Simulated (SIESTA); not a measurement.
BW:

```xyz
4
Lattice="1.5809 -4.2411 0.0000 1.5809 4.2411 0.0000 0.0000 0.0000 3.0951" Properties=species:S:1:pos:R:3 pbc="T T T"
W     1.5809    3.0145    0.7738
W     1.5809   -3.0145    2.3213
B     1.5809    0.5176    0.7738
B     1.5809   -0.5176    2.3213
```

The cell comes from a database or a generator and needn't be the stable form of this composition.

| Quantity | Value |
| --- | --- |
| Program | SIESTA 5.4.2 |
| Task | single point |
| Functional | PBE |
| Potentials or basis | PseudoDojo 0.4 standard (PBE files) |
| Basis | DZP (energy shift 0.003 Ry; two zetas on semicore shells) |
| Grid cutoff | 800 Ry |
| Energy shift | 0.003 Ry |
| k mesh | 9 × 9 × 9 |
| Occupations | fermi-dirac, width 0.05 eV |
| Spin | no spin polarisation |

On this cell: pressure 7.5 GPa; largest force 0.093 eV/Å; band gap on the k mesh none (metal or under the smearing width).

The same run follows on a disturbed copy (atoms moved at random, drawn with an rms of 0.05 Å):

```xyz
4
Lattice="1.5809 -4.2411 0.0000 1.5809 4.2411 0.0000 0.0000 0.0000 3.0951" Properties=species:S:1:pos:R:3 pbc="T T T"
W     1.5908    2.9973    0.7898
W     1.5535   -3.0682    2.3083
B     1.5791    0.4827    0.7685
B     1.5358   -0.4699    2.2857
```

Question: What changes?

Answer: The energy (extrapolated to zero smearing) moves by +24.8 meV/atom; pressure 9.3 GPa; largest force 1.402 eV/Å; band gap on the k mesh none (metal or under the smearing width).

Forces on the atoms (eV/Å):
```
W   -0.560 -0.396 -0.576
W    0.189  1.177  0.219
B   -0.130  0.380 -0.249
B    0.501 -1.160  0.606
```

Stress tensor (GPa, compression positive):
```
 7.69 -0.32  0.42
-0.32 11.86  0.34
 0.42  0.34  8.28
```

Caveats: short orbitals over semicore shells can move pressures by several GPa; the basis of atomic orbitals isn't converged, which shifts pressures, moduli and gaps.

Cost: of two timed runs behind this (PBE single point; inputs of 4 atoms), the shorter needed 6.3 min of wall time and the longer 12 min, on one thread of Arm Neoverse V2 or Intel Xeon Platinum 8259CL (Skylake/Cascade Lake). Launch command: `siesta < BW.fdf > BW.out 2>&1`. The hosts were shared with other jobs.
